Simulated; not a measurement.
# NbB2 (P6/mmm): zero-pressure volume and bulk modulus with revPBE

The task here is to estimate one member of a computed series from the others.

Method: DFT revPBE, scalar-relativistic, plane waves, PAW.

1 further run of the same task is left out (set aside as unsound or not needed). Runs told in other sessions of the task aren't counted.

### The system as given

The structure is hexagonal, space group P6/mmm (No. 191). Conventional cell: a = 3.074 Å, b = 3.074 Å, c = 3.346 Å, α = 90.00°, β = 90.00°, γ = 120.00°. Around Nb (site symmetry 6/mmm) lie 12 B at 2.44 Å. Around B (site symmetry -6m2) lie 3 B at 1.77 Å and 6 Nb at 2.44 Å.

Structure file:

```
Nb B
1.0
     3.07425    0.00000    0.00000
    -1.53713    2.66238    0.00000
     0.00000    0.00000    3.34649
Nb B
1 2
Cartesian
  0.0000 0.0000 0.0000
  0.0000 1.7749 1.6732
  1.5371 0.8875 1.6732
```

An earlier run on this cell at PBE gave 5.11 GPa at 9.130 Å³/atom (8×8×8 mesh), no gap. The cell is compressed at this level.

The first run:

Contents of input.yaml:

```yaml
crystal:
  lattice:
    - [3.0742534986, 0.0, 0.0]
    - [-1.5371267493, 2.6623816275, 0.0]
    - [0.0, 0.0, 3.3464934288]
  atoms:
    - { symbol: Nb, position: [0.0, 0.0, 0.0] }
    - { symbol: B, position: [0.3333333333, 0.6666666667, 0.5] }
    - { symbol: B, position: [0.6666666667, 0.3333333333, 0.5] }
basis:
  ecutwfc: 420
  ecutrho_ratio: 4
kpoints:
  mp_grid: { grid: [8, 8, 8] }
hamiltonian:
  xc: revpbe
scf:
  occupations: { method: gaussian, width: 0.05 }
output:
  forces: true
  stress: true
  eigenvalues: true
relax:
  f_tol: 0.02
  max_steps: 40
  cell: { stress_tol: 0.2, fix: [volume] }
```

The run is started by

```
dft run input.yaml --threads 4 --pin off --max-ram 8192MiB --backend cpu --events-out ev --progress --plain --runs-dir out
```

Steps of the session up to this table: At the given cell; Stepping to 9.626 Å³/atom; Stepping to 9.386 Å³/atom; Volume × 0.98 of the new zero; Volume × 1.02 of the new zero; Volume × 0.96 of the new zero; Volume × 1.04 of the new zero.

One of the session's tables, all rows but one given; the rest of the session is left out.

It belongs to the step «Energy and pressure against volume». 

| volume (Å³/atom) | energy (meV/atom) | pressure (GPa) |
| --- | --- | --- |
| 9.011 | 14.07 | 12.34 |
| 9.198 | ? | ? |
| 9.386 | 0.00 | 0.05 |
| 9.574 | 3.07 | -5.23 |
| 9.762 | 12.04 | -9.99 |

**Question.** Estimate the row for volume (Å³/atom) = 9.198.

Worked estimate for «energy (meV/atom)». A straight line through the neighbours (9.011, 14.07) and (9.386, 0.00) gives 14.07 + (0.00 − 14.07) × (9.198 − 9.011) / (9.386 − 9.011) = 7.05; a parabola fitted to 3 rows on both sides gives 3.69.

The run gave: energy (meV/atom): 3.44; pressure (GPa): 5.88. In «energy (meV/atom)» the line misses by +3.61 and the parabola by +0.25.

Wall times with 3 atoms in the input, where recorded: revPBE fixed-volume relaxation (7 runs), 1.6 s each; PBE fixed-volume relaxation, 2.9 s. They ran on 4 threads of Arm Neoverse V1. The times give a sense of scale, and aren't a controlled comparison. The hosts were shared with other jobs. The program was a development build.
